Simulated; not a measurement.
**PBr5, one structure, two calculations**

Cell: an entry of the Crystallography Open Database (COD) whose atoms were relaxed with PBE, the cell held.

Space group Pbcm (No. 57); a = 5.6200, b = 16.9100, c = 8.2900 Å.

```
site  Wyckoff  site symmetry       x       y       z
   P       4d            ..m  0.0446  0.1379  0.2500
 Br5       4d            ..m  0.5909  0.4050  0.2500
 Br9       8e              1  0.2712  0.1297  0.0334
Br17       4d            ..m  0.7972  0.0380  0.2500
Br21       4d            ..m  0.8391  0.2496  0.2500
```

One atom of each set is listed.

First run. Computed with an electronic-structure code: DFT, PBE, plane waves and PAW, scalar-relativistic, 420 eV cutoff, Γ-centred 5×2×4 k-points, Fermi–Dirac smearing 0.02 eV.

```tsv
site	V_zz (10²¹ V/m²)	η
P	0.57	0.44
Br5	9.28	0.72
Br9	75.9	0.01
Br17	73.9	0.01
Br21	75.6	0.00
```

Second run. The same atoms and settings, except that the functional is r2SCAN and the cutoff is 500 eV.

(1) Given the first result, estimate the second.

Results:

(1) 

```json
{"site": "P", "V_zz": "0.53", "η": "0.41", "change of V_zz": "-0.04"}
{"site": "Br5", "V_zz": "8.25", "η": "0.70", "change of V_zz": "-1.03"}
{"site": "Br9", "V_zz": "77.4", "η": "0.01", "change of V_zz": "+1.51"}
{"site": "Br17", "V_zz": "75.4", "η": "0.01", "change of V_zz": "+1.47"}
{"site": "Br21", "V_zz": "77.0", "η": "0.00", "change of V_zz": "+1.48"}
```

The largest change of V_zz is on Br9, from 75.9 to 77.4. In per cent, |V_zz| changes by -7 on P, -11 to +2 on Br (all sites that start above 0.5).

The database positions were far from equilibrium, so the relaxed structure may not be the compound's real one.
For the second run: The largest force is 0.3 eV/Å, so the atoms aren't at the calculated equilibrium and relaxing them would move these values.

Of two timed runs behind this (inputs of 24 atoms), the shorter needed 3.3 min of wall time and the longer 6.4 min, on one thread of Intel Xeon Platinum 8488C (Sapphire Rapids). Launch command: `dft run input.yaml --threads 1 --pin off --max-ram 3072MiB --backend cpu --events-out ev --progress --plain --runs-dir out`. The hosts were shared, and the program was a development build.
